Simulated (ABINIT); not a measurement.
The system is Fe.

```
Fe
1.0
     2.43416    0.00000    0.00000
    -1.21708    2.10804    0.00000
     0.00000    0.00000    3.84193
Fe
2
Cartesian
  1.2171 0.7027 2.8815
  0.0000 1.4054 0.9605
```

This isn't the form of Fe at room conditions, which is bcc.

Base run:

| Item | Value |
| --- | --- |
| Program | ABINIT 10.8.3 (patched build) |
| Functional | r2SCAN |
| Potentials or basis | SG15 NC PBE v1.2 |
| Cutoff | 1306 eV |
| k mesh | 12 × 12 × 7 |
| Occupations | fermi-dirac, width 0.05 eV |
| Spin | collinear spin, ferromagnetic start |
| Starting moments | [3.0, 3.0] μB |

Its results: band gap on the k mesh none (metal or under the smearing width); pressure 61.1 GPa; net moment 5.33 μB per cell; site moments Fe +2.76 μB.

Q: The run is repeated on the same cell with these changes: potentials or basis from SG15 NC PBE v1.2 to unnamed-code PAW PBE default generated set, frozen core; cutoff from 1306 eV to 490 eV. What comes out?

A: Band gap on the k mesh none (metal or under the smearing width); pressure 56.4 GPa; net moment 5.16 μB per cell; site moments Fe +2.58 μB.

Caveats: the pressure on the cell as given is tens of GPa; the potentials were made for another functional, which shifts forces and pressure (some runs); the PAW data sets were made with another functional, which shifts forces and pressure a little (some runs); the atomic spheres overlap (some runs).

Of two timed runs behind this (r2SCAN single point; inputs of 2 atoms), the shorter took 2.7 min of wall time and the longer 3.9 min, on 4 MPI ranks of Arm Neoverse V2. Launch command: `mpirun --bind-to none -np 4 abinit run.abi > log 2>&1`. The hosts were shared, so the times are rough.
